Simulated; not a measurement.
# Na (P6_3/mmc): notebook

One crystal, Na, is run at these levels: PBEsol; tasks: single point, relaxation of cell and atoms.

Everything below comes from runs of the program. Logs are shortened: lines on timing, memory, paths and dates and some standing lists are left out, and cuts for length are marked.

### Step 1. The structure

It takes space group P6_3/mmc (No. 194, hexagonal). Conventional cell: a = 3.767 Å, b = 3.767 Å, c = 6.154 Å, α = 90.00°, β = 90.00°, γ = 120.00°. Na (site symmetry -6m2) is surrounded by 12 Na at 3.77 Å.

This isn't the form of Na at room conditions, which is bcc.

### Step 2. Single point, PBEsol (strain_z = 0)

The input, input.yaml:

```yaml
crystal:
  lattice:
    - [3.767, 0.0, 0.0]
    - [-1.8835, 3.2623176961, 0.0]
    - [0.0, 0.0, 6.154]
  atoms:
    - { symbol: Na, position: [0.6666666667, 0.3333333333, 0.75] }
    - { symbol: Na, position: [0.3333333333, 0.6666666667, 0.25] }
kpoints:
  mp_grid: { grid: [8, 8, 5] }
scf:
  occupations: { method: fermi_dirac, width: 0.05 }
hamiltonian:
  xc: pbesol
  pseudopotentials: { kind: all_electron, lapw: { basis_error: 0.001 } }
output:
  forces: true
  stress: true
  eigenvalues: true
```

Potentials or basis: all-electron LAPW, scalar-relativistic.

Launch:

```sh
$ dft run input.yaml --threads 1 --pin off --max-ram 3072MiB --backend cpu --events-out ev --progress --plain --runs-dir out
```

Standard output:

```text
Warning: RAYON_NUM_THREADS=1 ignored (pool sized by the plan → 1); use --threads N
LAPW: plane waves up to 4.324 Å⁻¹, error target 1.0e-3 eV per atom; small_component_spin mean_spin; Na in spheres of 1.883 Å, 9 of its electrons in bands, Dirac shells [] (how accurate: hamiltonian.pseudopotentials.lapw.basis_error, Limitations)
Engine: dft, aarch64-unknown-linux-gnu
Pseudopotentials: kind: all_electron
Pseudopotential: Na, LAPW, valence charge 9, lapw/all_electron/scalar/gaussian/Na, Koelling and Harmon's equation, gaussian nucleus
Functional definition: PBEsol
  exchange = pbesol_x
  correlation = pbesol_c
Crystal: 2 atoms, lattice volume = 75.627 Å³
Basis set: ecut = 71.23132732257025 eV, 99 PW (Γ), exchange–correlation at level 2
Bands: 13, of which v1, the nominal top of the filled ones, is band 9 counted from 1 (8 counted from 0)
Symmetry: 24 space group operations
Space group: P63/mmc (ITA 194), of the structure as read, at distance tolerance 4.2e-5 Å
k-points: 30 of 320
Non-local potential: Na, projectors of the file, none
Initial density: superposition of atomic densities (chi_scale 0.1, normalization cell)
Initial wavefunctions: plane waves of lowest kinetic energy (no species holds an atomic orbital)
Functional: x = pbesol(κ = 0.804, μ = 0.12345679012345678), c = pbesol(β = 0.046)
iter 1 solved again at ethr=1.51e-5 eV; its pass at ethr=1.00e-1 eV (dr2=2.72e-3 eV) is discarded
SCF iter   1: F=—  HF=-8819.069422 eV  |F-HF|=—  |Δ(HF+E_count)|=         —  Δρ=1.65e-3  dr2=2.72e-3  ethr=1.51e-5  ⟨swp⟩=4.2  Hψ=3077  notcnv=0
preconditioner: auto → none  [insulator: Δε(μ)=0.169 eV  Ē_g=4.768 eV  σ=0.050 eV  W_gap=0.55  n_scr=10 (ndim 8)  ℏωp=6.0 eV  f_vac=0.000  D(μ)=0.75/eV (n_scr^D=2)  ε∞_Penn≈2.6]
SCF iter   2: F=—  HF=-8819.066441 eV  |F-HF|=—  |Δ(HF+E_count)|=   2.98e-3  Δρ=8.07e-4  dr2=6.43e-4  ethr=1.51e-5  ⟨swp⟩=2.0  Hψ=1201  notcnv=0
iter 3 solved again at ethr=5.51e-8 eV; its pass at ethr=3.57e-6 eV (dr2=9.92e-6 eV) is discarded
SCF iter   3: F=—  HF=-8819.066250 eV  |F-HF|=—  |Δ(HF+E_count)|=   1.91e-4  Δρ=1.03e-4  dr2=9.85e-6  ethr=5.51e-8  ⟨swp⟩=2.1  Hψ=1990  notcnv=0
SCF iter   4: F=—  HF=-8819.066189 eV  |F-HF|=—  |Δ(HF+E_count)|=   6.10e-5  Δρ=1.15e-5  dr2=1.58e-7  ethr=5.47e-8  ⟨swp⟩=2.0  Hψ=1201  notcnv=0
SCF iter   5: F=-8819.066189 eV  HF=-8819.066189 eV  |F-HF|=1.86e-9  |Δ(HF+E_count)|=   4.07e-7  Δρ=5.54e-7  dr2=3.31e-10  ethr=8.80e-10  ⟨swp⟩=2.8  Hψ=1232  notcnv=0
SCF 1 converged in 5 iterations: F = -8819.066189 eV  dr2 = 3.31e-10
SCF converged after 5 iterations
Free energy (F): -8819.066189 eV
Harris-Foulkes:  -8819.066189 eV  (|F-HF|=1.86e-9)
Internal energy: -8819.059514 eV  (E = F + TS)
E sigma→0 (E₀):  -8819.062852 eV
Entropy (-TS):   -0.006675 eV (-3.337 meV/atom)
Fermi energy:    1.442420 eV
--- Per-component energies (eV) ---
  E_band       = -484.912619
  E_kinetic    = 8821.838820
  E_xc         = -759.325211
  E_electrostatic = -16881.573123  (all electrons and nuclei)
  E_smearing   = -0.006675  (= −TS)
  E_closure    = 0.000000  (closes the sum)
  E_atoms      = -8816.287144  (free atoms, spherical and without spin; not in F)
  Σ components = -8819.066189   (vs F -8819.066189, Δ=0.00e0)
  Basis errors (estimates in eV, not in F): energy 2.4e-4 per atom: plane waves 2.4e-4 (1.6e-4 summed), levels above the bands 5.7e-38, relativity 9.3e-10, radial functions 4.6e-6, core shells 7.1e-16; eigenvalues (radial functions only) 5.0e-6; not estimated: angular momenta, meshes, grids; target (lapw.basis_error) 1.0e-3; muffin-tin radii Na 1.883 Å
--- Forces (eV/Å), atoms counted from 1 ---
  atom   1  Na    -0.00000000    -0.00000000    -0.00000000
  atom   2  Na    -0.00000000     0.00000000     0.00000000
  max |Σ_I F_I| component: 5.42e-20 eV/Å
--- Stress (GPa, compression-positive) ---
       -0.194676      -0.000000       0.000000
       -0.000000      -0.194676       0.000000
        0.000000       0.000000      -0.433285
  P = ⅓ Tr σ = -0.2742 GPa (-2.742 kbar)
--- Band table (eV; the first three rows and the last of 30) ---
  k-point 0: bands = ["-51.2716", "-51.2699", "-23.3750", "-23.3467", "-23.3467", "-23.3422", "-23.3421", "-23.3421", "-1.7437", "2.0283", "2.4357", "11.3498", "11.3498"]
  k-point 1: bands = ["-51.2715", "-51.2701", "-23.3719", "-23.3463", "-23.3463", "-23.3454", "-23.3426", "-23.3426", "-1.5800", "0.8156", "3.9277", "10.4367", "11.4721"]
  k-point 2: bands = ["-51.2710", "-51.2705", "-23.3638", "-23.3536", "-23.3451", "-23.3451", "-23.3437", "-23.3437", "-1.0921", "-0.2886", "5.8701", "8.0662", "11.7885"]
  k-point 29: bands = ["-51.2696", "-51.2695", "-23.3696", "-23.3686", "-23.3611", "-23.3585", "-23.3495", "-23.3484", "2.9119", "3.0290", "3.7997", "3.8203", "4.9981"]
```

Run time: 1.8 s. Hardware: 1 thread of Arm Neoverse V1, shared host; peak memory 0.2 GiB.

Results:

- Free energy: -8819.0662 eV
- Pressure: -0.3 GPa
- Band gap on the k mesh: none (metal or under the smearing width)

Stress tensor (GPa, compression positive):
```
-0.19  0.00  0.00
 0.00 -0.19  0.00
 0.00  0.00 -0.43
```

### Step 3. Relaxation of cell and atoms, PBEsol

Changes to input.yaml since step 2:

```diff
@@ -18,2 +18,5 @@
   stress: true
-  eigenvalues: true
+relax:
+  f_tol: 0.005
+  max_steps: 60
+  cell: {}
```

Potentials or basis: all-electron LAPW, scalar-relativistic.

Launch:

```sh
$ dft run input.yaml --threads 1 --pin off --max-ram 3072MiB --backend cpu --events-out ev --progress --plain --runs-dir out
```

It took 4.4 s on 1 thread of Arm Neoverse V1, shared host; peak memory 0.21 GiB.

Results (log left out):

```yaml
Free_energy: -8819.0693 eV
Relaxed_volume: 36.31 Å³/atom
Relaxed_cell: a = 3.739 Å, b = 3.739 Å, c = 5.999 Å, α = 90.00°, β = 90.00°, γ = 120.00°
Space_group_after_relaxing_to_0.05_Å: P6_3/mmc (No. 194)
Energy_gained_by_relaxing: 1.6 meV/atom
Ionic_steps: 4
Pressure_after_relaxing: 0.0 GPa
```

Step by step:
| step | energy change (eV) | largest force (eV/Å) | volume (Å³) |
| --- | --- | --- | --- |
| 1 | 0.0000 | 0.0000 | 75.63 |
| 2 | -0.0011 | 0.0000 | 75.08 |
| 3 | -0.0031 | 0.0000 | 72.62 |
| 4 | -0.0031 | 0.0000 | 72.62 |

Final structure:
```yaml
crystal:
  lattice:
    - [3.73872, 0.00000, 0.00000]
    - [-1.86936, 3.23783, 0.00000]
    - [0.00000, 0.00000, 5.99880]
  atoms:
    - { symbol: Na, position: [0.66667, 0.33333, 0.75000] }
    - { symbol: Na, position: [0.33333, 0.66667, 0.25000] }
```

### Step 4. Relaxation of cell and atoms, PBEsol, target pressure 5 GPa, at which the enthalpy is minimised

Changes to input.yaml since step 3:

```diff
@@ -21,2 +21,2 @@
   max_steps: 60
-  cell: {}
+  cell: { p_target: 5 }
```

Launch:

```sh
$ dft run input.yaml --threads 1 --pin off --max-ram 3072MiB --backend cpu --events-out ev --progress --plain --runs-dir out
```

Run time: 8 s. Hardware: 1 thread of Arm Neoverse V1, shared host; peak memory 0.21 GiB.

It converged, with:

* Free energy: -8818.8188 eV
* Relaxed volume: 25.89 Å³/atom
* Relaxed cell: a = 3.337 Å, b = 3.337 Å, c = 5.369 Å, α = 90.00°, β = 90.00°, γ = 120.00°
* Space group after relaxing (to 0.05 Å): P6_3/mmc (No. 194)
* Energy change on relaxing (the enthalpy is what falls): +123.7 meV/atom
* Ionic steps: 7
* Pressure after relaxing: 5.0 GPa

The path:
```csv
step,energy change (eV),largest force (eV/Å),volume (Å³)
1,0.0000,0.0000,75.63
2,0.0187,0.0000,65.48
3,0.1299,0.0000,56.46
4,0.2863,0.0000,50.60
5,0.2445,0.0000,51.87
6,0.2473,0.0000,51.78
7,0.2473,0.0000,51.78
```

Final structure:
```cif
data_structure
_symmetry_space_group_name_H-M 'P 1'
_symmetry_Int_Tables_number 1
_cell_length_a 3.3373
_cell_length_b 3.3373
_cell_length_c 5.3686
_cell_angle_alpha 90.000
_cell_angle_beta 90.000
_cell_angle_gamma 120.000
_cell_volume 51.78
loop_
_atom_site_label
_atom_site_type_symbol
_atom_site_fract_x
_atom_site_fract_y
_atom_site_fract_z
_atom_site_occupancy
Na1 Na 0.66667 0.33333 0.75000 1
Na2 Na 0.33333 0.66667 0.25000 1
```

Caveat: the volume moved by over 15 %.

(Continued in part 2 of 2.)
